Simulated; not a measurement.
LiWN2:

```
W N Li
1.0
     1.48045    0.85474    5.40335
    -1.48045    0.85474    5.40335
     0.00000   -1.70947    5.40335
W N Li
1 2 1
Direct
  0.00331 0.00331 0.00331
  0.41152 0.41152 0.41152
  0.59608 0.59608 0.59608
  0.82910 0.82910 0.82910
```

The cell comes from a database or a generator and needn't be the stable form of this composition.

```yaml
Program: an electronic-structure code
Task: single point
Functional: PBE
Potentials_or_basis: built-in PAW
Cutoff: "420 eV (not typed: the program's choice for these potentials)"
k_mesh: 10 × 10 × 10
Occupations: fermi-dirac, width 0.05 eV
Spin: no spin polarisation
```

On this cell: pressure -2.1 GPa; largest force 0.173 eV/Å; band gap on the k mesh none (metal or under the smearing width).

The same run follows on a disturbed copy (atoms moved at random, drawn with an rms of 0.05 Å):

```
W N Li
1.0
     1.48045    0.85474    5.40335
    -1.48045    0.85474    5.40335
     0.00000   -1.70947    5.40335
W N Li
1 2 1
Direct
  0.00612 0.00454 0.00776
  0.42289 0.39182 0.41747
  0.59608 0.58852 0.59621
  0.82046 0.82912 0.83514
```

Question: What does the disturbed cell give?

Answer: The energy (extrapolated to zero smearing) moves by +23.9 meV/atom; pressure -3.0 GPa; largest force 2.280 eV/Å; band gap on the k mesh none (metal or under the smearing width).

Forces on the atoms (eV/Å):
```
W    0.080  0.012 -2.278
N   -0.226  0.026  0.573
N    0.101 -0.037  1.393
Li   0.045 -0.002  0.312
```

Stress tensor (GPa, compression positive):
```
-2.60  1.34 -1.28
 1.34 -2.01  0.32
-1.28  0.32 -4.48
```

Of two timed runs behind this (PBE single point; inputs of 4 atoms), the shorter took 4.9 s of wall time and the longer 12 s, on 2 threads of Intel Xeon at 2.7 GHz. Launch command: `dft run input.yaml --threads 2 --pin off --max-ram 5120MiB --backend cpu --events-out ev --progress --plain --runs-dir out`. The hosts were shared, and the program was a development build.
